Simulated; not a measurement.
**NaPH3NO3: 17O NMR of the central transition**

Cell: a Materials Project structure (computed, not necessarily an observed phase).

Space group P6_3 (No. 173); a = 5.8063, c = 6.1411 Å, γ = 120.00°.

```
site  Wyckoff  site symmetry       x       y       z
  Na       2a            3..  0.0000  0.0000  0.9993
   H       6c              1  0.4918  0.6468  0.6625
   P       2b            3..  0.3333  0.6667  0.3076
   N       2b            3..  0.3333  0.6667  0.6018
   O       6c              1  0.1480  0.7731  0.2500
```

One atom of each set is listed.

The numbers come from a DFT calculation (r2SCAN, plane waves and PAW, scalar-relativistic, 500 eV cutoff, Γ-centred 5×5×4 k-points, Fermi–Dirac smearing 0.02 eV).

17O has I = 5/2 and Q = -25.58 mb (Pyykkö 2018); at 7.05 T its Larmor frequency is ν₀ = 40.7 MHz. Only the quadrupole interaction is simulated: positions count from each site's isotropic chemical shift, and shift anisotropy, dipolar and J coupling are left out.

Q: What does the 17O spectrum (static powder) show for each site?

A: 

```csv
site,first shell,C_Q (MHz),η,P_Q (MHz),δ_QIS (ppm),breadth (kHz)
O,"1 P at 1.53 Å; also 1 H at 1.78 Å, 2 Na at 2.44 Å",-5.15,0.11,5.17,-96.6,22.5
```

δ_QIS = −(ν_Q²/30ν₀²)[I(I+1) − 3/4](1 + η²/3) × 10⁶ ppm with ν_Q = 3|C_Q|/[2I(2I−1)]; it falls as 1/B₀² in ppm, and the breadth as 1/B₀ in kHz.

At O V_zz points along its bond to P (within 2°).

At this cell the principal stresses reach 5 GPa in size with r2SCAN, which can matter for small gradients. The largest force is 0.6 eV/Å, so the atoms aren't at the calculated equilibrium and relaxing them would move these values.

Hardware: 1 thread of Intel Xeon Platinum 8488C (Sapphire Rapids) (x86_64; 2 cores open to the job, memory cap 2.5 GiB, no GPU), a shared host with a load of 0.5 a core. Wall time 29 s, CPU time 29 s, peak memory 0.86 GiB.
